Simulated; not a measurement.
## Al₂ZnS₄: ³³S NMR of the central transition

Cell: a Materials Project structure (computed, not necessarily an observed phase).

Space group Fd-3m:1 (No. 227); a = 10.0086 Å.

```
site  Wyckoff  site symmetry       x       y       z
  Al      16c           .-3m  0.3750  0.3750  0.1250
  Zn       8b           -43m  0.2500  0.2500  0.7500
   S      32e            .3m  0.3844  0.6156  0.1156
```

One atom of each set is listed; the run and its k-mesh use a cell of 14 atoms with edges of 7.08, 7.08, 7.08 Å.

Computed with an electronic-structure code: DFT, PBE, plane waves and PAW, scalar-relativistic, 420 eV cutoff, Γ-centred 5×5×5 k-points, Fermi–Dirac smearing 0.02 eV.

³³S has I = 3/2 and Q = -69.40 mb (Pyykkö 2018); at 18.8 T its Larmor frequency is ν₀ = 61.5 MHz. Only the quadrupole interaction is simulated: positions count from each site's isotropic chemical shift, and J coupling is left out, as are shift anisotropy and dipolar coupling, which fast spinning averages.

Problem. Simulate the second-order pattern (fast magic-angle spinning, Gaussian broadening 1 kHz) of site S (1 Zn at 2.33 Å, 3 Al at 2.41 Å).

Solution. The calculation gives C_Q = -5.20 MHz and η = 0.00, so ν_Q = 2.60 MHz and the centre of gravity lies at -179 ppm (-11.0 kHz).

(offset (kHz), height): (-28.54, 0), (-27.70, 1), (-26.86, 4), (-26.02, 5), (-25.18, 5), (-24.34, 5), (-23.50, 5), (-22.66, 5), (-21.82, 6), (-20.98, 6), (-20.14, 6), (-19.30, 6), (-18.46, 7), (-17.62, 34), (-16.78, 79), (-15.94, 57), (-15.10, 45), (-14.25, 40), (-13.41, 37), (-12.57, 36), (-11.73, 35), (-10.89, 35), (-10.05, 36), (-9.21, 37), (-8.37, 39), (-7.53, 42), (-6.69, 46), (-5.85, 55), (-5.01, 76), (-4.17, 100), (-3.33, 27), (-2.49, 0)

An axis of threefold or higher order runs through S, so V_zz lies along it and η is zero.

Cost: a run of the calculation behind this (14 atoms in its input) needed 6 s (wall time) on one thread of AMD EPYC 9R45 (Zen 5). Launch command: `dft run input.yaml --threads 1 --pin off --max-ram 2560MiB --backend cpu --events-out ev --progress --plain --runs-dir out`. The host was shared, so the time is rough. The program was a development build.
